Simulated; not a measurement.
# RbYbO2 (R-3m): equation of state

Aim: energy against volume of RbYbO2 in PBE, for its equilibrium volume and stiffness.

Everything below comes from runs of the program. Logs are shortened: lines on timing, memory, paths and dates and some standing lists are left out, and cuts for length are marked.

## Step 1: Starting point

It takes space group R-3m (No. 166, trigonal). Conventional cell: a = 3.410 Å, b = 3.410 Å, c = 19.240 Å, α = 90.00°, β = 90.00°, γ = 120.00°. Around Yb (site symmetry -3m) lie 6 O at 2.25 Å. Around Rb (site symmetry -3m) lie 6 O at 2.90 Å. O (site symmetry 3m) has 3 Yb at 2.25 Å as nearest neighbours.

## Step 2: Single point, PBE, collinear spin, ferromagnetic start, 15.18 Å³/atom (volume scaled by 0.94)

input.yaml

```yaml
crystal:
  lattice:
    - [1.6701943154, 0.9642871376, 6.2824122439]
    - [-1.6701943154, 0.9642871376, 6.2824122439]
    - [0.0, -1.9285742751, 6.2824122439]
  atoms:
    - { symbol: Yb, position: [0.5, 0.5, 0.5], spin: 1.0 }
    - { symbol: Rb, position: [0.0, 0.0, 0.0] }
    - { symbol: O, position: [0.777, 0.777, 0.777] }
    - { symbol: O, position: [0.223, 0.223, 0.223] }
hamiltonian:
  xc: pbe
  pseudopotentials: { kind: paw }
magnetization:
  spin_polarized: true
kpoints:
  mp_grid: { grid: [9, 9, 9] }
scf:
  occupations: { method: fermi_dirac, width: 0.05 }
output:
  forces: true
  stress: true
  eigenvalues: true
```

Potentials or basis: built-in PAW.

Run with:

```bash
$ dft run input.yaml --threads 2 --pin off --max-ram 5120MiB --backend cpu --events-out ev --progress --plain --runs-dir out
```

What it wrote:

```text
Warning: where an SCF of this run starts from atoms to list the orders of its open shells, Yb (site 0, from 0) starts with 0.44 μB on its 4f shell and 0.44 μB on its 5d shell, in the place of the 1.00 μB that the deck gives it: its open shells can hold no more by Hund's first rule. To start from spheres of the given moment, type scf.initial_density.shell_occupations: []
Warning: RAYON_NUM_THREADS=2 ignored (pool sized by the plan → 2); use --threads N
basis.fft_grid_basis auto: the FFT boxes are laid along the combinations [[1, 0, -1], [0, 1, -1], [0, 0, 1]] of the cell's own vectors, 3.340, 3.340 and 6.572 Å long. The dense box has 24×24×45 points. Along the cell's own vectors, as sized, it would have 45×45×45, 3.52 times as many. Of the 12 symmetry operations that the crystal satisfies within crystal.symmetry.tolerance (time reversal apart; of a slab, those that keep its plane) the dense box along the cell's own vectors carries 12, and the one as laid loses 8 of those. basis.fft_grid_basis: typed keeps the cell's own vectors: state it where this run's energies or levels are differenced outside the engine with another run's, or held beside a run that keeps those vectors.
Engine: dft, aarch64-unknown-linux-gnu
Pseudopotentials: kind: paw
Pseudopotential: Yb, paw, valence charge 24, recommended cutoff 420 eV (normal), Yb.paw
Pseudopotential: Rb, paw, valence charge 9, recommended cutoff 420 eV (normal), Rb.paw
Pseudopotential: O, paw, valence charge 6, recommended cutoff 420 eV (normal), O.paw
Functional definition: PBE
  parameter kappa = 0.804
  parameter beta = 0.06672455060314922
  exchange = pbe_x(kappa = kappa, mu = beta*pi^2/3)
  correlation = pbe_c(beta = beta)
Crystal: 4 atoms, lattice volume = 60.709 Å³
Basis set: ecut = 420 eV, 1209 PW (Γ), FFT grids on a1−a3, a2−a3, a3, exchange–correlation on 48×48×90 points (8 copies of the dense FFT grid, shifted against one another)
Bands: 28, of which v1, the nominal top of the filled ones, is band 23 counted from 1 (22 counted from 0)
Symmetry: 12 space group operations
Space group: R-3m (ITA 166), of the structure as read, at distance tolerance 3.9e-5 Å
Magnetic group: BNS 166.97 (UNI 1327), of the structure as read, at distance tolerance 3.9e-5 Å
k-points: 85 of 729
Non-local potential: Yb, projectors of the file, l = 0: 3, l = 1: 2, l = 2: 2, l = 3: 3
Non-local potential: Rb, projectors of the file, l = 0: 3, l = 1: 2, l = 2: 2
Non-local potential: O, projectors of the file, l = 0: 2, l = 1: 2, l = 2: 1
PAW form: soft (Blöchl's): semilocal exchange-correlation on the pseudo side does not see the compensation charge
PAW one-centre angular grid: Yb, 590 points (default); XC on 64 Gauss nodes
PAW one-centre angular grid: Rb, 110 points (default); XC on 64 Gauss nodes
PAW one-centre angular grid: O, 110 points (default); XC on 64 Gauss nodes
Initial density: superposition of atomic densities (chi_scale 0.1, normalization cell, long waves kept (reshape's long-wave potential 0.27 eV rms))
Starting moments: Σ|m| = 1 μB on 1 of 4 sites
[... 18 lines left out ...]
SCF iter  13: F=—  HF=-18201.225125 eV  |F-HF|=—  |Δ(HF+E_count)|=   5.69e-5  Δρ=6.92e-5 (↑4.29e-5 ↓6.92e-5)  dr2=7.68e-6  dr2_m=2.62e-7  M=1.000 μB ∫|m|=1.030 μB  β_m=0.93  ethr=1.72e-7  ⟨swp⟩=2.3  Hψ=7470  notcnv=0  defer=170
SCF iter  14: F=—  HF=-18201.225126 eV  |F-HF|=—  |Δ(HF+E_count)|=   1.12e-6  Δρ=1.89e-5 (↑1.70e-5 ↓1.89e-5)  dr2=5.51e-7  dr2_m=4.59e-8  M=1.000 μB ∫|m|=1.030 μB  β_m=0.96  ethr=1.71e-8  ⟨swp⟩=2.0  Hψ=8303  notcnv=0  defer=170
SCF iter  15: F=—  HF=-18201.225126 eV  |F-HF|=—  |Δ(HF+E_count)|=   3.00e-7  Δρ=3.96e-6 (↑3.96e-6 ↓3.68e-6)  dr2=5.70e-8  dr2_m=6.49e-10  M=1.000 μB ∫|m|=1.030 μB  β_m=0.98  ethr=1.22e-9  ⟨swp⟩=2.1  Hψ=8738  notcnv=0  defer=170
SCF iter  16: F=-18201.225126 eV  HF=-18201.225126 eV  |F-HF|=1.65e-9  |Δ(HF+E_count)|=   4.01e-8  Δρ=1.27e-6 (↑1.07e-6 ↓1.27e-6)  dr2=2.93e-9  dr2_m=7.94e-11  M=1.000 μB ∫|m|=1.030 μB  ethr=1.27e-10  ⟨swp⟩=12.1  Hψ=31920  notcnv=0
SCF 1 converged in 16 iterations: F = -18201.225126 eV  dr2 = 2.93e-9
SCF converged after 16 iterations
Magnetization: 0.9997 μB (22.9999 up, 22.0001 down)
Absolute magnetization: 1.0300 μB (∫|ρ↑−ρ↓|, with the PAW one-centre terms)
Spin contamination: 0.0008 ħ² per cell (⟨S²⟩ above its minimum at these occupations)
Per-site moments (μB) at R_I (Å): [(0.8134373556192646, 0.9081245705504115), (0.0024958661463150857, 1.1699033336225138), (0.08827735216461441, 0.9081245705504117), (0.08827735216461423, 0.9081245705504115)]
Free energy (F): -18201.225126 eV
Harris-Foulkes:  -18201.225126 eV  (|F-HF|=1.65e-9)
Internal energy: -18201.193990 eV  (E = F + TS)
E sigma→0 (E₀):  -18201.209558 eV
Entropy (-TS):   -0.031136 eV (-7.784 meV/atom)
Fermi energy:    11.889994 eV
--- Per-component energies (eV) ---
  E_band       = 61.662812
  E_kinetic    = 925.023453
  E_local      = -8288.335203  (includes V_loc(G=0)·N_el)
  E_nonlocal   = 776.354130
  E_hartree    = 3574.021272
  E_xc         = -455.013615
  E_vxc        = -546.522005  (∫ρ·V_xc dr)
  E_paw        = -10263.840886  (= ΣΔE_a)
  E_vpaw       = 47.093840  (= ΣTr[D̂ρ^β])
  E_aug_tail   = 0.004891  (compensation charges beyond the density's cutoff)
  E_ewald      = -4469.408032
  E_smearing   = -0.031136  (= −TS)
  E_closure    = 0.000000  (closes the sum)
  Σ components = -18201.225126   (vs F -18201.225126, Δ=0.00e0)
--- Forces (eV/Å), atoms counted from 1 ---
  atom   1  Yb     0.00000000     0.00000000     0.00000000
  atom   2  Rb     0.00000000     0.00000000     0.00000000
  atom   3  O      0.00000000    -0.00000000    -1.17438945
  atom   4  O      0.00000000     0.00000000     1.17438945
  max |Σ_I F_I| component: 2.22e-16 eV/Å
--- Stress (GPa, compression-positive) ---
       14.752345       0.000000       0.000000
        0.000000      14.752345      -0.000000
        0.000000      -0.000000      12.547084
  P = ⅓ Tr σ = 14.0173 GPa (140.173 kbar)
--- Band table (eV; the first three rows and the last of 170) ---
  k-point 0 ↑: bands = ["-39.2240", "-15.3873", "-11.7127", "-10.9699", "-10.9699", "-5.6689", "-4.3863", "0.8540", "1.6106", "1.6106", "7.6170", "8.3155", "8.3155", "9.2863", "9.5720", "9.5720", "10.7705", "10.7887", "10.8449", "10.8449", "11.1758", "11.6301", "11.6301", "14.6908", "16.2652", "17.7393", "17.7393", "19.4183"]
  k-point 1 ↑: bands = ["-39.2182", "-15.3448", "-11.6682", "-11.1452", "-10.9931", "-5.4709", "-4.4716", "0.8586", "1.3050", "1.5457", "7.8039", "8.4015", "8.4052", "9.2926", "9.3647", "9.5622", "10.7730", "10.8010", "10.8437", "10.8501", "11.1263", "11.3827", "11.5328", "15.2216", "16.6186", "17.5176", "18.0904", "18.5119"]
  k-point 2 ↑: bands = ["-39.2033", "-15.2345", "-11.6024", "-11.4889", "-11.0514", "-5.0825", "-4.6350", "0.6182", "0.8969", "1.3868", "8.0439", "8.4878", "8.6060", "9.0538", "9.3717", "9.5361", "10.7646", "10.8251", "10.8365", "10.8435", "11.0264", "11.0982", "11.3440", "15.9889", "16.6014", "17.9288", "18.0740", "18.9558"]
  k-point 84 ↓: bands = ["-38.8816", "-15.3470", "-11.4746", "-10.9092", "-10.7496", "-5.4637", "-4.1766", "0.8323", "1.3156", "1.5480", "8.2495", "8.3236", "8.5390", "9.5158", "9.7459", "9.7982", "11.1636", "11.3469", "11.3511", "11.3710", "11.9540", "12.0213", "12.1038", "15.5083", "16.9154", "17.7225", "18.3978", "18.5533"]
```

Run time: 19 s. Hardware: 2 threads of Arm Neoverse V1, shared host; peak memory 0.54 GiB.

What came out:

```
Free energy            : -18201.2251 eV
Pressure               : 14.0 GPa
Largest force          : 1.174 eV/Å
Band gap on the k mesh : none (metal or under the smearing width)
Net moment             : 1.00 μB per cell
Absolute moment        : 1.03 μB per cell
Site moments           : Yb +0.81; Rb +0.00; O +0.09 μB
```

Caveat: the pressure holds a Pulay correction of +0.4 GPa for the finite cutoff; spin-orbit coupling is left out, which moves the levels of the heavy elements; without U or exact exchange the f levels are misplaced, which can close gaps and shift moments and volumes; forces of over 1 eV/Å show positions far from the minimum, so gaps and moduli don't describe the material at rest.

## Step 3: Single point, PBE, collinear spin, ferromagnetic start, 15.50 Å³/atom (volume scaled by 0.96)

input.yaml, as its differences from that of step 2:

```diff
@@ -2,5 +2,5 @@
   lattice:
-    - [1.6701943154, 0.9642871376, 6.2824122439]
-    - [-1.6701943154, 0.9642871376, 6.2824122439]
-    - [0.0, -1.9285742751, 6.2824122439]
+    - [1.6819566347, 0.9710781158, 6.3266560413]
+    - [-1.6819566347, 0.9710781158, 6.3266560413]
+    - [0.0, -1.9421562316, 6.3266560413]
   atoms:
```

Potentials or basis: built-in PAW.

Run with:

```bash
$ dft run input.yaml --threads 2 --pin off --max-ram 5120MiB --backend cpu --events-out ev --progress --plain --runs-dir out
```

It took 18 s on 2 threads of Arm Neoverse V1, shared host; peak memory 0.54 GiB.

The run converged. Its results:

```
Free energy            : -18201.3261 eV
Pressure               : 11.1 GPa
Largest force          : 1.008 eV/Å
Band gap on the k mesh : none (metal or under the smearing width)
Net moment             : 1.00 μB per cell
Absolute moment        : 1.03 μB per cell
Site moments           : Yb +0.81; Rb +0.00; O +0.09 μB
```

Caveat: the pressure holds a Pulay correction of +0.4 GPa for the finite cutoff; spin-orbit coupling is left out, which moves the levels of the heavy elements; without U or exact exchange the f levels are misplaced, which can close gaps and shift moments and volumes; forces of over 1 eV/Å show positions far from the minimum, so gaps and moduli don't describe the material at rest.

## Step 4: Single point, PBE, collinear spin, ferromagnetic start, 15.82 Å³/atom (volume scaled by 0.98)

input.yaml, as its differences from that of step 3:

```diff
@@ -2,5 +2,5 @@
   lattice:
-    - [1.6819566347, 0.9710781158, 6.3266560413]
-    - [-1.6819566347, 0.9710781158, 6.3266560413]
-    - [0.0, -1.9421562316, 6.3266560413]
+    - [1.6935567022, 0.9777754179, 6.3702895308]
+    - [-1.6935567022, 0.9777754179, 6.3702895308]
+    - [0.0, -1.9555508358, 6.3702895308]
   atoms:
```

Run with:

```bash
$ dft run input.yaml --threads 2 --pin off --max-ram 5120MiB --backend cpu --events-out ev --progress --plain --runs-dir out
```

Wall time 20 s (2 threads of Arm Neoverse V1, shared host); peak memory 0.54 GiB.

The run converged. Its results:

- Free energy: -18201.4043 eV
- Pressure: 8.4 GPa
- Largest force: 0.854 eV/Å
- Band gap on the k mesh: none (metal or under the smearing width)
- Net moment: 1.00 μB per cell
- Absolute moment: 1.03 μB per cell
- Site moments: Yb +0.80; Rb +0.00; O +0.09 μB

Caveat: the pressure holds a Pulay correction of +0.4 GPa for the finite cutoff; spin-orbit coupling is left out, which moves the levels of the heavy elements; without U or exact exchange the f levels are misplaced, which can close gaps and shift moments and volumes.

## Step 5: Single point, PBE, collinear spin, ferromagnetic start, 16.15 Å³/atom

input.yaml, as its differences from that of step 4:

```diff
@@ -2,5 +2,5 @@
   lattice:
-    - [1.6935567022, 0.9777754179, 6.3702895308]
-    - [-1.6935567022, 0.9777754179, 6.3702895308]
-    - [0.0, -1.9555508358, 6.3702895308]
+    - [1.705, 0.984382209, 6.4133333333]
+    - [-1.705, 0.984382209, 6.4133333333]
+    - [0.0, -1.9687644179, 6.4133333333]
   atoms:
@@ -23 +23,5 @@
   eigenvalues: true
+  write_density: true
+  write_potential: true
+  elf: true
+  volumetric_format: npy
```

Run with:

```bash
$ dft run input.yaml --threads 2 --pin off --max-ram 5120MiB --backend cpu --events-out ev --progress --plain --runs-dir out
```

Wall time 27 s (2 threads of Arm Neoverse V1, shared host); peak memory 0.56 GiB.

It converged, with:

| Quantity | Value |
| --- | --- |
| Free energy | -18201.4622 eV |
| Pressure | 6.0 GPa |
| Largest force | 0.712 eV/Å |
| Band gap on the k mesh | none (metal or under the smearing width) |
| Net moment | 1.00 μB per cell |
| Absolute moment | 1.03 μB per cell |
| Site moments | Yb +0.80; Rb +0.00; O +0.10 μB |

Caveat: the pressure holds a Pulay correction of +0.4 GPa for the finite cutoff; spin-orbit coupling is left out, which moves the levels of the heavy elements; without U or exact exchange the f levels are misplaced, which can close gaps and shift moments and volumes.

## Step 6: Single point, PBE, collinear spin, ferromagnetic start, 16.47 Å³/atom (volume scaled by 1.02)

input.yaml, as its differences from that of step 5:

```diff
@@ -2,5 +2,5 @@
   lattice:
-    - [1.705, 0.984382209, 6.4133333333]
-    - [-1.705, 0.984382209, 6.4133333333]
-    - [0.0, -1.9687644179, 6.4133333333]
+    - [1.7162917198, 0.9909014865, 6.4558069773]
+    - [-1.7162917198, 0.9909014865, 6.4558069773]
+    - [0.0, -1.9818029728, 6.4558069773]
   atoms:
```

Potentials or basis: built-in PAW.

Run with:

```bash
$ dft run input.yaml --threads 2 --pin off --max-ram 5120MiB --backend cpu --events-out ev --progress --plain --runs-dir out
```

Wall time 25 s (2 threads of Arm Neoverse V1, shared host); peak memory 0.56 GiB.

It converged, with:

| Property | Result |
| --- | --- |
| Free energy | -18201.5019 eV |
| Pressure | 3.9 GPa |
| Largest force | 0.580 eV/Å |
| Band gap on the k mesh | none (metal or under the smearing width) |
| Net moment | 1.00 μB per cell |
| Absolute moment | 1.03 μB per cell |
| Site moments | Yb +0.80; Rb +0.00; O +0.10 μB |

Caveat: the pressure holds a Pulay correction of +0.4 GPa for the finite cutoff; spin-orbit coupling is left out, which moves the levels of the heavy elements; without U or exact exchange the f levels are misplaced, which can close gaps and shift moments and volumes.

## Step 7: Single point, PBE, collinear spin, ferromagnetic start, 16.79 Å³/atom (volume scaled by 1.04)

input.yaml, as its differences from that of step 6:

```diff
@@ -2,5 +2,5 @@
   lattice:
-    - [1.7162917198, 0.9909014865, 6.4558069773]
-    - [-1.7162917198, 0.9909014865, 6.4558069773]
-    - [0.0, -1.9818029728, 6.4558069773]
+    - [1.7274367835, 0.997336092, 6.4977289765]
+    - [-1.7274367835, 0.997336092, 6.4977289765]
+    - [0.0, -1.9946721839, 6.4977289765]
   atoms:
@@ -23,5 +23 @@
   eigenvalues: true
-  write_density: true
-  write_potential: true
-  elf: true
-  volumetric_format: npy
```

Run with:

```bash
$ dft run input.yaml --threads 2 --pin off --max-ram 5120MiB --backend cpu --events-out ev --progress --plain --runs-dir out
```

Run time: 20 s. Hardware: 2 threads of Arm Neoverse V1, shared host; peak memory 0.56 GiB.

It converged, with:

```yaml
Free_energy: -18201.5251 eV
Pressure: 1.9 GPa
Largest_force: 0.458 eV/Å
Band_gap_on_the_k_mesh: none (metal or under the smearing width)
Net_moment: 1.00 μB per cell
Absolute_moment: 1.03 μB per cell
Site_moments: Yb +0.79; Rb +0.00; O +0.10 μB
```

Caveat: the pressure holds a Pulay correction of +0.3 GPa for the finite cutoff; spin-orbit coupling is left out, which moves the levels of the heavy elements; without U or exact exchange the f levels are misplaced, which can close gaps and shift moments and volumes.

## Step 8: Single point, PBE, collinear spin, ferromagnetic start, 17.11 Å³/atom (volume scaled by 1.06)

input.yaml, as its differences from that of step 7:

```diff
@@ -2,5 +2,5 @@
   lattice:
-    - [1.7274367835, 0.997336092, 6.4977289765]
-    - [-1.7274367835, 0.997336092, 6.4977289765]
-    - [0.0, -1.9946721839, 6.4977289765]
+    - [1.7384398622, 1.0036887225, 6.5391169011]
+    - [-1.7384398622, 1.0036887225, 6.5391169011]
+    - [0.0, -2.0073774448, 6.5391169011]
   atoms:
```

Run with:

```bash
$ dft run input.yaml --threads 2 --pin off --max-ram 5120MiB --backend cpu --events-out ev --progress --plain --runs-dir out
```

It took 22 s on 2 threads of Arm Neoverse V1, shared host; peak memory 0.56 GiB.

The run converged. Its results:

| Quantity | Value |
| --- | --- |
| Free energy | -18201.5336 eV |
| Pressure | 0.2 GPa |
| Largest force | 0.345 eV/Å |
| Band gap on the k mesh | none (metal or under the smearing width) |
| Net moment | 1.00 μB per cell |
| Absolute moment | 1.03 μB per cell |
| Site moments | Yb +0.78; Rb +0.00; O +0.10 μB |

Caveat: the pressure holds a Pulay correction of +0.3 GPa for the finite cutoff; spin-orbit coupling is left out, which moves the levels of the heavy elements; without U or exact exchange the f levels are misplaced, which can close gaps and shift moments and volumes.

## Step 9: Equation of state, PBE, collinear spin, ferromagnetic start

Potentials or basis: built-in PAW.

This step only gathers the single runs of the series.

Results:

| Item | Value |
| --- | --- |
| Equilibrium volume | 17.15 Å³/atom (rough: see the caveat) |
| Bulk modulus at fixed shape and positions | 86 GPa (rough) |

Energy against volume, from the lowest point:
```
volume (Å³/atom)  energy (meV/atom)
          15.177              77.11
          15.500              51.87
          15.823              32.33
          16.146              17.84
          16.469               7.91
          16.792               2.13
          17.115               0.00
```

Caveat: the minimum lies near or beyond the end of the volumes run; the cell was scaled at fixed shape and fractional positions, which overstates the stiffness of a crystal with free parameters, most of all of layers and chains; spin-orbit coupling is left out, which moves the levels of the heavy elements; without U or exact exchange the f levels are misplaced, which can close gaps and shift moments and volumes. The state reached can hang on the start; a lower one may exist.
